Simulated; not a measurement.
**AuO2F6 (database structure): how the settings move a single-point run**

How sensitive is a single-point run of AuO2F6 (database structure) to its settings? A reference run comes first, then four runs with altered input.

Method: reference: DFT PBE, plane waves, PAW, scalar-relativistic, no spin polarisation.

### Step 1. The starting structure

The structure is triclinic, space group P-1 (No. 2). The conventional cell has a = 5.023 Å, b = 5.048 Å, c = 5.092 Å, α = 101.33°, β = 90.69°, γ = 102.07°. F (site symmetry 1) is surrounded by 1 Au at 1.92 Å. Around Au (site symmetry -1) lie 6 F at 1.92 Å. O (site symmetry 1) is surrounded by 1 O at 1.12 Å.

Coordinates:

```xyz
9
Lattice="5.0226 0.0000 0.0000 -1.0557 4.9363 0.0000 -0.0614 -1.0362 4.9855" Properties=species:S:1:pos:R:3 pbc="T T T"
F    -0.4317    3.0826    3.3872
F     4.3372    0.8175    1.5984
F     0.5168    4.4948    1.0101
F     3.3887   -0.5948    3.9754
Au    0.0000    0.0000    0.0000
O     2.2228    1.5371    2.7600
O     1.6827    2.3630    2.2255
F     0.7504    0.6459    4.5373
F     3.1551    3.2541    0.4482
```

### Step 2. Reference

File input.yaml:

```yaml
crystal:
  lattice:
    - [5.022639, 0.0, 0.0]
    - [-1.055725, 4.936296, 0.0]
    - [-0.061413, -1.036215, 4.985511]
  atoms:
    - { symbol: F, position: [0.0836, 0.7671, 0.6794] }
    - { symbol: F, position: [0.9164, 0.2329, 0.3206] }
    - { symbol: F, position: [0.3057, 0.9531, 0.2026] }
    - { symbol: F, position: [0.6943, 0.0469, 0.7974] }
    - { symbol: Au, position: [0.0, 0.0, 0.0] }
    - { symbol: O, position: [0.5392, 0.4276, 0.5536] }
    - { symbol: O, position: [0.4608, 0.5724, 0.4464] }
    - { symbol: F, position: [0.2282, 0.3219, 0.9101] }
    - { symbol: F, position: [0.7718, 0.6781, 0.0899] }
kpoints:
  mp_grid: { grid: [4, 4, 4], shift: [0.5, 0.0, 0.0] }
magnetization:
  spin_polarized: false
scf:
  occupations: { method: fermi_dirac }
hamiltonian:
  pseudopotentials: { kind: paw }
  xc: pbe
basis:
  ecutwfc: 420
output:
  forces: true
  stress: true
  eigenvalues: true
```

Run with:

```
> dft run input.yaml --threads 1 --pin off --max-ram 2560MiB --backend cpu --events-out ev --progress --plain --runs-dir out
```

### Step 3. Changing settings: mp_grid.shift [0.5, 0.5, 0.5], hubbard.sites [{species: Au, l: d, u_eff: 4.0}], hubbard.double_counting fll

input.yaml: that of step 2 with these lines changed.

```diff
@@ -16,3 +16,3 @@
 kpoints:
-  mp_grid: { grid: [4, 4, 4], shift: [0.5, 0.0, 0.0] }
+  mp_grid: { grid: [4, 4, 4], shift: [0.5, 0.5, 0.5] }
 magnetization:
@@ -24,2 +24,3 @@
   xc: pbe
+  hubbard: { sites: [{ species: Au, l: d, u_eff: 4.0 }], double_counting: fll }
 basis:
```

### Step 4. Variant: dispersion d3bj

input.yaml: that of step 2 with these lines changed.

```diff
@@ -24,2 +24,3 @@
   xc: pbe
+  dispersion: d3bj
 basis:
@@ -30 +31,5 @@
   eigenvalues: true
+  write_density: true
+  write_potential: true
+  elf: true
+  volumetric_format: npy
```

### Step 5. Changed: n_extra_bands 1

input.yaml: that of step 2 with these lines changed.

```diff
@@ -21,2 +21,3 @@
   occupations: { method: fermi_dirac }
+  n_extra_bands: 1
 hamiltonian:
```

### Step 6. Variant: chi_scale 0.1, accuracy high

input.yaml: that of step 2 with these lines changed.

```diff
@@ -21,2 +21,3 @@
   occupations: { method: fermi_dirac }
+  initial_density: { chi_scale: 0.1 }
 hamiltonian:
@@ -30 +31,2 @@
   eigenvalues: true
+accuracy: high
```

Q: Predict the outcome of this session. Wanted: for each run, ending; energy change; pressure; gap; force.

**Answer**, as computed:

```tsv
run	ending	energy change	pressure (GPa)	gap (eV)	force (eV/Å)	cycles	time
reference	converged	0	3.3	0.00	2.65	8	17 s
1: mp_grid.shift [0.5, 0.5, 0.5], hubbard.sites [{species: Au, l: d, u_eff: 4.0}], hubbard.double_counting fll	converged	+231.8 meV/atom (U changed: no physical gain or loss)	3.8	0.00	2.45	24	44 s
2: dispersion d3bj	converged	-74.6 meV/atom (offset of the dispersion model)	2.3	0.00	2.65	8	19 s
3: n_extra_bands 1	converged	0.0 meV/atom	3.3	0.00	2.65	8	17 s
4: chi_scale 0.1, accuracy high	converged	0.0 meV/atom	3.3	0.00	2.65	15	30 s
```

Times don't compare one to one where runs were asked for different outputs or read a saved state (see the inputs); cycles may leave out searches for a lower state.

Residual by cycle in the longest SCF loop of each run; runs are numbered as in the table. The quantity is the density residual dr2, in eV.

```tsv
cycle	reference	run 1	run 2	run 3	run 4
1	0.0174	14.8	0.0174	0.0178	23
3	0.00111	1.64	0.00111	0.00106	9.91
5	1.7e-5	0.195	1.7e-5	1.9e-5	0.436
7	3.0e-7	0.0208	3.0e-7	3.1e-7	0.0138
9	-	0.00567	-	-	2.2e-4
11	-	5.3e-4	-	-	1.0e-6
14	-	1.1e-4	-	-	5.3e-10
16	-	1.3e-5	-	-	-
18	-	3.1e-6	-	-	-
20	-	7.8e-7	-	-	-
22	-	2.7e-7	-	-	-
24	-	4.9e-8	-	-	-
```

**Reading.** Of the converged runs whose energies compare with the reference's, none moves it noticeably. A changed U is a change of model: its shifts are not errors of convergence.

Caveats on the reference run: it is run without spin, though an odd electron count or open d shells could carry moments; its mesh is coarse for a cell with so small a gap or none; the cell is far from equilibrium (3 GPa, forces up to 2.7 eV/Å), so its values aren't those of the relaxed material.

Timing: 5 timed runs behind this (inputs of 9 atoms) needed 17 to 44 s of wall time each (median 19 s), on one thread of AMD EPYC 7R43 (Zen 3). The hosts were shared with other jobs. The program was a development build.
